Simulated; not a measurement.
## What moves the pressure of InAs?

```xyz
2
Lattice="0.0000 3.0240 3.0240 3.0240 0.0000 3.0240 3.0240 3.0240 0.0000" Properties=species:S:1:pos:R:3 pbc="T T T"
In    0.0000    0.0000    0.0000
As    4.5360    4.5360    4.5360
```

Atoms are numbered in the order listed.

The cell is COD entry 1537448, as deposited and not checked against the literature; nothing was relaxed. It is an old determination, and later ones may differ.

Level of theory: DFT, PBE, all-electron LAPW, scalar-relativistic.

Sampling and basis: a Γ-centred 10×10×10 k mesh, Fermi–Dirac smearing of 0.08 eV, basis error target 0.5 meV/atom, no spin polarisation.

Spin–orbit coupling is off unless a change turns it on.

In this reference run the pressure is 3.9 GPa (positive in compression). Each change below is made alone, on the same k mesh, with fractional coordinates held unless an atom is moved; x, y and z are the Cartesian axes.

(1) One change shifts the pressure by -0.1 GPa. Which?
A. functional pbesol
B. spin-orbit coupling on
C. functional r2scan
D. volume scaled by 1.02
E. equal xy, yz and zx engineering shear strains of +3 %
F. volume scaled by 0.98

## Answers

(1) B. The others give: functional r2scan, -2.0 GPa; volume scaled by 0.98, +1.4 GPa; volume scaled by 1.02, -1.3 GPa; equal xy, yz and zx engineering shear strains of +3 %, +0.2 GPa; functional pbesol, -2.7 GPa.

Timing: 7 timed runs behind this (inputs of 2 atoms) took 19 s to 2.6 min of wall time each (median 33 s), on one thread (processor not recorded). The program was a development build.
